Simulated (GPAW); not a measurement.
# MnS (F-43m) in GPAW: further runs

The runs below take MnS through single point, electron localisation function, with PBEsol+D4+U, r2SCAN+D3(BJ)+U.

Program: GPAW 26.7.0. These are calculated values, not measurements. Logs are shortened: lines on timing, memory, paths and dates and some standing lists are left out, and cuts for length are marked. The log counts tension as positive stress, the text compression.

**1. The structure**

It takes space group F-43m (No. 216, cubic). Conventional cell: a = 4.947 Å, b = 4.947 Å, c = 4.947 Å, α = 90.00°, β = 90.00°, γ = 90.00°. Around Mn (site symmetry -43m) lie 4 S at 2.14 Å. S (site symmetry -43m) has 4 Mn at 2.14 Å as nearest neighbours.

The cell is a database's computed one.

**2. Single point, PBEsol+D4+U, collinear spin, ferromagnetic start**

File run.py:

```python
from ase.calculators.mixing import SumCalculator
from ase.dft.bandgap import bandgap
from ase.io import read, write
from ase.units import GPa
from dftd4.ase import DFTD4
from gpaw import GPAW, PW, setup_paths

setup_paths.insert(0, '.')

atoms = read('POSCAR')
atoms.set_initial_magnetic_moments([4.0, 0.0])

calc = GPAW(mode=PW(600),
            xc='PBEsol',
            kpts={'size': (9, 9, 9), 'gamma': True},
            occupations={'name': 'fermi-dirac', 'width': 0.1},
            setups={'Mn': ':d,4.5'},
            nbands=21,
            convergence={'density': 1e-05, 'energy': 1e-05},
            maxiter=150,
            txt='gpaw.txt')
atoms.calc = SumCalculator([calc, DFTD4(method='pbesol')])
energy = atoms.get_potential_energy()
forces = atoms.get_forces()
stress = atoms.get_stress()
calc.write('gs.gpw')
write('result.traj', atoms)
print(f'Energy: {energy:.6f} eV')
print('Forces (eV/A):')
print(forces.round(4))
print('Stress (GPa):', (stress / GPa).round(3))
print('Moments:', calc.get_magnetic_moments().round(3))
print('Fermi level:', round(calc.get_fermi_level(), 4), 'eV')
print(f'Gap: {bandgap(calc)[0]:.4f} eV, direct: {bandgap(calc, direct=True)[0]:.4f} eV')
```

File POSCAR:

```
MnS
1.0
    0.0000000000      2.4734634191      2.4734634191
    2.4734634191      0.0000000000      2.4734634191
    2.4734634191      2.4734634191      0.0000000000
Mn S
1 1
Direct
    0.0000000000      0.0000000000      0.0000000000
    0.7500000000      0.7500000000      0.7500000000
```

Potentials or basis: PAW data sets generated in the run's folder for this functional, pw.

The run is started by

```console
gpaw-setup -f PBEsol Mn S
OMP_NUM_THREADS=1 python run.py
```

gpaw.txt:

```text
__  _  _
 | _ |_)|_||  |
 |__||  | ||/\| - 26.7.0

Input parameters:
  mode=PW(ecut=600.0),
  convergence={'density': 1e-05, 'energy': 1e-05},
  kpts=MonkhorstPack(size=(9, 9, 9), gamma=True),
  maxiter=150,
  nbands=21,
  occupations=Occupations(name='fermi-dirac', width=0.1),
  setups={'Mn': ':d,4.5'},
  xc=XC(name='PBEsol')

Diagonalizing LCAO Hamiltonian
Converting LCAO to pw mode

                   S

       Mn

Atoms  # Å, Bohr magnetons
|   | symbol |        x |        y |        z |    initial magnetic moments |
|---|--------|----------|----------|----------|-----------------------------|
| 0 |     Mn | 0.000000 | 0.000000 | 0.000000 | ( 0.0000,  0.0000,  4.0000) |
| 1 |      S | 3.710195 | 3.710195 | 3.710195 | ( 0.0000,  0.0000,  0.0000) |

Unit cell  # Å
| periodic |        x |        y |        z |  lengths |    angles |
|----------|----------|----------|----------|----------|-----------|
|      yes | 0.000000 | 2.473463 | 2.473463 | 3.498006 | 60.000000 |
|      yes | 2.473463 | 0.000000 | 2.473463 | 3.498006 | 60.000000 |
|      yes | 2.473463 | 2.473463 | 0.000000 | 3.498006 | 60.000000 |

Number of symmetries: 24
Symmetry operations  # r_c * U_cc + t_c -> r_c
|    | kind |            matrix            |
|----|------|------------------------------|
|  0 |  E   |  1, 0, 0,  0, 1, 0,  0, 0, 1 |
|  1 |  σ   |  1, 0, 0,  0, 0, 1,  0, 1, 0 |
|  2 |  σ   |  1, 0,-1,  0, 1,-1,  0, 0,-1 |
|  3 |  C3  |  1, 0,-1,  0, 0,-1,  0, 1,-1 |
|  4 |  C3  |  1,-1, 0,  0,-1, 1,  0,-1, 0 |
|  5 |  σ   |  1,-1, 0,  0,-1, 0,  0,-1, 1 |
|  6 |  σ   |  0, 1, 0,  1, 0, 0,  0, 0, 1 |
|  7 |  C3  |  0, 1, 0,  0, 0, 1,  1, 0, 0 |
|  8 |  C2  |  0, 1,-1,  1, 0,-1,  0, 0,-1 |
|  9 |  S4  |  0, 1,-1,  0, 0,-1,  1, 0,-1 |
| 10 |  C3  |  0, 0, 1,  1, 0, 0,  0, 1, 0 |
| 11 |  σ   |  0, 0, 1,  0, 1, 0,  1, 0, 0 |
| 12 |  S4  |  0, 0,-1,  1, 0,-1,  0, 1,-1 |
| 13 |  C3  |  0, 0,-1,  0, 1,-1,  1, 0,-1 |
| 14 |  S4  |  0,-1, 1,  1,-1, 0,  0,-1, 0 |
| 15 |  C2  |  0,-1, 1,  0,-1, 0,  1,-1, 0 |
| 16 |  C3  |  0,-1, 0,  1,-1, 0,  0,-1, 1 |
| 17 |  S4  |  0,-1, 0,  0,-1, 1,  1,-1, 0 |
| 18 |  S4  | -1, 1, 0, -1, 0, 1, -1, 0, 0 |
| 19 |  C3  | -1, 1, 0, -1, 0, 0, -1, 0, 1 |
| 20 |  C3  | -1, 0, 1, -1, 1, 0, -1, 0, 0 |
| 21 |  S4  | -1, 0, 1, -1, 0, 0, -1, 1, 0 |
| 22 |  σ   | -1, 0, 0, -1, 1, 0, -1, 0, 1 |
| 23 |  C2  | -1, 0, 0, -1, 0, 1, -1, 1, 0 |

BZ-sampling:
  Number of BZ points: 729
  Number of IBZ points: 35

  Monkhorst-Pack size: [9, 9, 9]
  Monkhorst-Pack shift: [0, 0, 0]

K-points  # in reciprocal-cell coordinates
|     |                                coordinates |     weight |
|-----|--------------------------------------------|------------|
|   0 | (  0.00000000,   0.00000000,   0.00000000) | 0.00137174 |
|   1 | (  0.11111111,   0.11111111,   0.00000000) | 0.00823045 |
|   2 | (  0.11111111,   0.11111111,   0.11111111) | 0.01097394 |
|   3 | (  0.22222222,   0.11111111,   0.11111111) | 0.01646091 |
|   4 | (  0.22222222,   0.22222222,   0.00000000) | 0.00823045 |
|   5 | (  0.22222222,   0.22222222,   0.11111111) | 0.03292181 |
|   6 | (  0.22222222,   0.22222222,   0.22222222) | 0.01097394 |
|   7 | (  0.33333333,   0.22222222,   0.11111111) | 0.03292181 |
|   8 | (  0.33333333,   0.22222222,   0.22222222) | 0.03292181 |
|   9 | (  0.33333333,   0.33333333,  -0.33333333) | 0.01646091 |
| ... |                                            |            |
|  34 | (  0.44444444,   0.44444444,   0.44444444) | 0.01097394 |

Plane wave coefficients: 1022
Cutoff: 600.0 eV

Spin-components: 2 (collinear spins)
Bands:           21
Projectors:      11
Spin-degeneracy: 1
Datatype:        complex128

Parallelization:
  kpt:    1
  domain: 1
  band:   1

Density:
  Valence electrons: 21.0
  Components: 2
  Grid points: [20 20 20]
  Charge: 0.0  # |e|

Potential:
  Grid points: [20 20 20]

species:
  Mn:
    name:    Manganese
    Z:       25.0
    valence: 15
    core:    10
    charge:  0.0  # [|e|]
    Hubbard: {U: 4.5,  # eV
              l: 2,
              scale: True}
    compensation charges:
      type: gauss
      rc: 0.38  # [Å]
      lmax: 2
    cutoffs:
      filter: 2.14  # [Å]
      core: 0.86  # [Å]
    projectors
    | kind |    occ | energy [eV] | rcut [Å] |
    |------|--------|-------------|----------|
    |   3s |  2.000 |     -85.624 |    1.275 |
    |   4s |  2.000 |      -5.124 |    1.275 |
    |   3p |  6.000 |     -54.486 |    1.281 |
    |   4p |  0.000 |      -1.348 |    1.281 |
    |   3d |  5.000 |      -6.794 |    1.138 |
    |    d |        |      20.417 |    1.138 |

    Using partial waves for Mn as LCAO basis

  S:
    name:    Sulfur
    Z:       16.0
    valence: 6
    core:    10
    charge:  0.0  # [|e|]
    compensation charges:
      type: gauss
      rc: 0.24  # [Å]
      lmax: 2
    cutoffs:
      filter: 1.77  # [Å]
      core: 1.66  # [Å]
    projectors
    | kind |    occ | energy [eV] | rcut [Å] |
    |------|--------|-------------|----------|
    |   3s |  2.000 |     -17.192 |    0.974 |
    |   3p |  4.000 |      -6.978 |    0.979 |
    |    s |        |      10.020 |    0.974 |
    |    p |        |      20.234 |    0.979 |
    |    d |        |       0.000 |    0.900 |

    Using partial waves for S as LCAO basis

Reference energy: -42323.512009  # eV

eigensolver:
  PPCG
  Converge bands: occupied
  niter=2

density mixing:
  MSR1-Mixer
  Pratt-step length: 0.05
  Maximum mixing coefficient: 0.75
  Old densities: 10
  SVD Regularization: 0.005
  Good broyden scale: 1.0
  Trust region scale: 1.0
  Backstep threshold: 4.0
  History deletion threshold: 6.0
  Fourier metric: weight=20.0, sigma=0.015

occupation numbers:
  Fermi-Dirac:
    width: 0.1000  # eV

poisson solver:
  ecut: 4800.0  # eV

xc functional:
  name: PBEsol with 2 nearest neighbor stencil

convergence criteria:
- Maximum integral of absolute [dens]ity change: 1e-05 electrons / valence electron
- Maximum [total energy] change in last 3 cyles: 1e-05 eV / valence electron
- Maximum integral of absolute [eigenst]ate change: 4e-08 eV^2 / valence electron
maximum number of iterations: 150

SCF iterations
|iter     | |      energy | eigst |  dens |  magmom |
|---------|-|-------------|-------|-------|---------|
|iter:   1| |  -12.849783 | +0.18 |       |  +4.0037|
|iter:   2| |  -12.818628 | -2.06 | -1.07 |  +4.0323|
|iter:   3| |  -12.740366 | -2.06 | -1.10 |  +4.3688|
|iter:   4| |  -12.761451 | -3.52 | -1.74 |  +4.4527|
|iter:   5| |  -12.767108 | -3.76 | -2.12 |  +4.5108|
|iter:   6| |  -12.767478 | -4.87 | -2.52 |  +4.5326|
|iter:   7| |  -12.767676 | -5.54 | -2.96 |  +4.5486|
|iter:   8| |  -12.767701 | -7.11 | -3.66 |  +4.5511|
|iter:   9| |  -12.767718c| -7.15 | -3.96 |  +4.5533|
|iter:  10| |  -12.767718c| -8.09c| -4.84 |  +4.5534|
|iter:  11| |  -12.767718c| -8.52c| -5.29c|  +4.5534|

Converged in 11 steps
Energy contributions relative to reference atoms: (reference = -42323.512009)

Energy contributions:
  Kinetic:          56.280338
  Coulomb:         -45.855097
  Zero:              0.065644
  External:          0.000000
  Xc:              -23.246132
  Entropy:          -0.024941
  Spinorbit:         0.000000
  ----------------------------
  Free energy:     -12.780189
  Extrapolated:    -12.767718

dipole moment: (-7.667698, -7.667698, -7.667698)  # |e|*Ang

Total magnetic moment: (0.000000, 0.000000, 4.553362)

Local magnetic moments
|        x |        y |        z |
|----------|----------|----------|
| 0.000000 | 0.000000 | 4.153938 |  # Mn   0
| 0.000000 | 0.000000 | 0.033648 |  # S    1

Fermi level: 8.693
Eigenvalues  # (at kpt = [0.000, 0.000, 0.000])
| band index |      eig [eV] | occ [0-1] |      eig [eV] | occ [0-1] |
|------------|---------------|-----------|---------------|-----------|
|          0 |       -72.570 |     1.000 |       -68.059 |     1.000 |
|          1 |       -41.548 |     1.000 |       -37.135 |     1.000 |
|          2 |       -41.548 |     1.000 |       -37.135 |     1.000 |
|          3 |       -41.548 |     1.000 |       -37.135 |     1.000 |
|          4 |        -7.249 |     1.000 |        -6.870 |     1.000 |
|          5 |         1.230 |     1.000 |         4.628 |     1.000 |
|          6 |         1.230 |     1.000 |         4.628 |     1.000 |
|          7 |         1.230 |     1.000 |         4.628 |     1.000 |
|          8 |         3.205 |     1.000 |        10.865 |     0.000 |
|          9 |         3.205 |     1.000 |        10.865 |     0.000 |
|         10 |         9.890 |     0.000 |        11.930 |     0.000 |
|         11 |         9.890 |     0.000 |        14.429 |     0.000 |
|         12 |         9.890 |     0.000 |        14.429 |     0.000 |
|         13 |        11.376 |     0.000 |        14.429 |     0.000 |
|         14 |        15.196 |     0.000 |        16.506 |     0.000 |
|         15 |        15.196 |     0.000 |        16.506 |     0.000 |
|         16 |        15.196 |     0.000 |        16.506 |     0.000 |
|        ... |               |           |               |           |
|         20 |        23.326 |     0.000 |        24.584 |     0.000 |

No gap
No difference between direct/indirect transitions

Forces  # eV/Ang
|       x |        y |       z |
|---------|----------|---------|
| 0.00000 | -0.00000 | 0.00000 |  # Mn   0
| 0.00000 |  0.00000 | 0.00000 |  # S    1

Stress tensor  # eV/Ang^3
|         x |         y |         z |
|-----------|-----------|-----------|
| -0.334156 |  0.000000 |  0.000000 |
|  0.000000 | -0.334156 | -0.000000 |
|  0.000000 | -0.000000 | -0.334156 |

# Writing to gs.gpw (mode='')
```

Wall time 31 s (1 thread of Arm Neoverse V1, shared host); peak memory 0.17 GiB.

What came out:

```yaml
Free_energy: -13.3209 eV
Pressure: 50.8 GPa
Band_gap_on_the_k_mesh: none (metal or under the smearing width)
Net_moment: 4.55 μB per cell
Site_moments: Mn +4.15; S +0.03 μB
Dispersion_energy_per_atom: -0.270 eV
```

Caveat: the pressure on the cell as given is tens of GPa; a cell with one magnetic atom can't hold antiferromagnetic order, which such compounds often take; pairwise dispersion overbinds metals, which lowers pressure and volume. The state reached can hang on the start; a lower one may exist.

**3. Electron localisation function, r2SCAN+D3(BJ)+U, collinear spin, zero start**

File run.py:

```python
from ase.calculators.mixing import SumCalculator
from ase.dft.bandgap import bandgap
from ase.io import read, write
from ase.units import Bohr, GPa
from dftd3.ase import DFTD3
from gpaw import GPAW, PW
from gpaw.elf import elf_from_dft_calculation

atoms = read('POSCAR')
atoms.set_initial_magnetic_moments([0.0, 0.0])

calc = GPAW(mode=PW(600),
            xc='MGGA_X_R2SCAN+MGGA_C_R2SCAN',
            kpts={'size': (9, 9, 9), 'gamma': True},
            occupations={'name': 'improved-tetrahedron-method'},
            setups={'Mn': ':d,4.0'},
            spinpol=True,
            nbands=21,
            convergence={'density': 1e-05, 'energy': 1e-05},
            maxiter=150,
            txt='gpaw.txt')
atoms.calc = SumCalculator([calc, DFTD3(method='r2scan', damping='d3bj')])
energy = atoms.get_potential_energy()
forces = atoms.get_forces()
stress = atoms.get_stress()
calc.write('gs.gpw')
write('result.traj', atoms)
print(f'Energy: {energy:.6f} eV')
print('Forces (eV/A):')
print(forces.round(4))
print('Stress (GPa):', (stress / GPa).round(3))
print('Moments:', calc.get_magnetic_moments().round(3))
print('Fermi level:', round(calc.get_fermi_level(), 4), 'eV')
print(f'Gap: {bandgap(calc)[0]:.4f} eV, direct: {bandgap(calc, direct=True)[0]:.4f} eV')

# fields on the real-space grid
write('density.cube', atoms, data=calc.get_pseudo_density() * Bohr**3)
write('potential.cube', atoms, data=calc.get_electrostatic_potential())
write('spin.cube', atoms, data=(calc.get_pseudo_density(spin=0) - calc.get_pseudo_density(spin=1)) * Bohr**3)
write('elf.cube', atoms, data=elf_from_dft_calculation(calc).data)
```

POSCAR is that of step 2.

Potentials or basis: GPAW PAW data sets (gpaw-data 1.2.1), pw.

The run is started by

```console
OMP_NUM_THREADS=1 python run.py
```

Run time: 1.7 min. Hardware: 1 thread of Arm Neoverse V1, shared host; peak memory 0.27 GiB.

Results (log left out):

| Item | Value |
| --- | --- |
| Free energy | -19.8386 eV |
| Pressure | 13.6 GPa |
| Band gap on the k mesh | none (metal or under the smearing width) |
| Net moment | 0.00 μB per cell |
| Dispersion energy per atom | -0.225 eV |

Levels at points of the mesh, in eV from the Fermi level:
Spin up:
```csv
k point,band 7,band 8,band 9,band 10,band 11,band 12,band 13,band 14
"(0.00, 0.00, 0.00)",-4.90,-4.90,-3.09,-3.09,3.94,4.42,4.42,4.42
```
Spin down:
| k point | band 7 | band 8 | band 9 | band 10 | band 11 | band 12 | band 13 | band 14 |
| --- | --- | --- | --- | --- | --- | --- | --- | --- |
| (0.00, 0.00, 0.00) | -4.90 | -4.90 | -3.09 | -3.09 | 3.94 | 4.42 | 4.42 | 4.42 |

Caveat: the run has no moments, though such compounds are often magnetic; a magnetic state may lie lower; the PAW data sets were made with another functional, which shifts forces and pressure a little; pairwise dispersion overbinds metals, which lowers pressure and volume.
